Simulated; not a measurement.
Crystal: HfS2.

```
Hf S
1.0
     3.63966    0.00000    0.00000
    -1.81983    3.15204    0.00000
     0.00000    0.00000    6.05556
Hf S
1 2
Direct
  0.00000 0.00000 0.00000
  0.33333 0.66667 0.23605
  0.66667 0.33333 0.76395
```

The cell is a database's computed one.

```yaml
Program: an electronic-structure code
Task: relaxation of cell and atoms
Functional: RPBE
Potentials_or_basis: built-in PAW
Cutoff: "420 eV (not typed: the program's choice for these potentials)"
k_mesh: 8 × 8 × 5
Occupations: fermi-dirac, width 0.05 eV
Spin: no spin polarisation
```

At the start: volume 23.16 Å³/atom.

**Question.** Where does the relaxation end?

**Answer.** It ends after 13 steps and the volume is 29.96 Å³/atom (+29.4 %); space group P-3m1 (No. 164, to 0.05 Å).

The path:
| step | energy change (eV) | largest force (eV/Å) | volume (Å³) |
| --- | --- | --- | --- |
| 1 | 0.0000 | 0.3255 | 69.47 |
| 2 | -0.0634 | 0.1180 | 76.43 |
| 3 | -0.0877 | 0.0632 | 78.10 |
| 4 | -0.1012 | 0.0768 | 81.03 |
| 5 | -0.1037 | 0.0162 | 82.73 |
| 6 | -0.1038 | 0.0038 | 83.14 |
| 7 | -0.1110 | 0.0012 | 83.14 |
| 8 | -0.1138 | 0.0035 | 85.09 |
| 9 | -0.1151 | 0.0016 | 86.68 |
| 10 | -0.1156 | 0.0020 | 87.73 |
| 11 | -0.1157 | 0.0117 | 89.57 |
| 12 | -0.1157 | 0.0053 | 89.87 |
| 13 | -0.1168 | 0.0057 | 89.87 |

Final structure:
```cif
data_structure
_symmetry_space_group_name_H-M 'P 1'
_symmetry_Int_Tables_number 1
_cell_length_a 3.6884
_cell_length_b 3.6884
_cell_length_c 7.6280
_cell_angle_alpha 90.000
_cell_angle_beta 90.000
_cell_angle_gamma 120.000
_cell_volume 89.87
loop_
_atom_site_label
_atom_site_type_symbol
_atom_site_fract_x
_atom_site_fract_y
_atom_site_fract_z
_atom_site_occupancy
Hf1 Hf 0.00000 0.00000 0.00000 1
S1 S 0.33333 0.66667 0.18980 1
S2 S 0.66667 0.33333 0.81020 1
```

Caveat: the volume moved by over 15 %; the plane-wave basis is chosen anew once the cell has moved, so the energies of steps on either side of that aren't comparable; this functional lacks dispersion, which binds the layers, so the pressure and a relaxed spacing across them are unreliable, and here the layers came unbound; the PAW data sets come from PBE, with cores solved anew for the run's functional, which leaves a small shift of forces and pressure.

Time and hardware: the RPBE cell relaxation behind this (3 atoms in its input) took 23 s (wall time) on 2 threads of Arm Neoverse V2, with a peak memory of 0.36 GiB. Command: `dft run input.yaml --threads 2 --pin off --max-ram 5120MiB --backend cpu --events-out ev --progress --plain --runs-dir out`. The host was shared with other jobs. The program was a development build.
